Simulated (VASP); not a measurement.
Crystal: SiF4.

```
Si F
1.0
    -2.70500    2.70500    2.70500
     2.70500   -2.70500    2.70500
     5.41000    5.41000    0.00000
Si F
2 8
Direct
  0.92409 0.00073 0.97638
  0.42409 0.50073 0.47638
  0.19098 0.17182 0.17791
  0.69098 0.67182 0.67791
  0.67498 0.99982 0.00591
  0.17498 0.49982 0.50591
  0.69098 0.67182 0.33391
  0.19098 0.17182 0.83391
  0.01898 0.65582 0.00591
  0.51898 0.15582 0.50591
```

The cell isn't the ideal one: atoms moved 0.5 Å in one direction.

Base run:

```yaml
Program: VASP 6.6.1
Functional: r2SCAN
Potentials_or_basis: VASP PAW PBE potentials, release 64 (Si, F)
Cutoff: 520 eV
k_mesh: 5 × 5 × 3
Occupations: fermi-dirac, width 0.05 eV
Spin: no spin polarisation
```

Its results: band gap on the k mesh 5.43 eV; pressure 16.1 GPa; largest force 47.149 eV/Å.

The run is repeated on the same cell with these changes: functional from r2SCAN to PBEsol. What comes out?

Band gap on the k mesh 4.52 eV; pressure 18.9 GPa; largest force 47.772 eV/Å.

r2SCAN gives the wider gap, since meta-GGAs in the generalised Kohn-Sham scheme recover part of the derivative discontinuity.

Caveats: the PAW data sets were made with another functional, which shifts forces and pressure a little.

Wall-clock times with 10 atoms in the input: PBEsol band structure, 6.7 min; r2SCAN band structure, 19 min. They ran on one MPI rank of Intel Xeon Platinum 8488C (Sapphire Rapids). Launch command: `mpirun -np 1 vasp_std > vasp.out`. The times give a sense of scale, and aren't a controlled comparison. The hosts were shared with other jobs, which can slow a run.
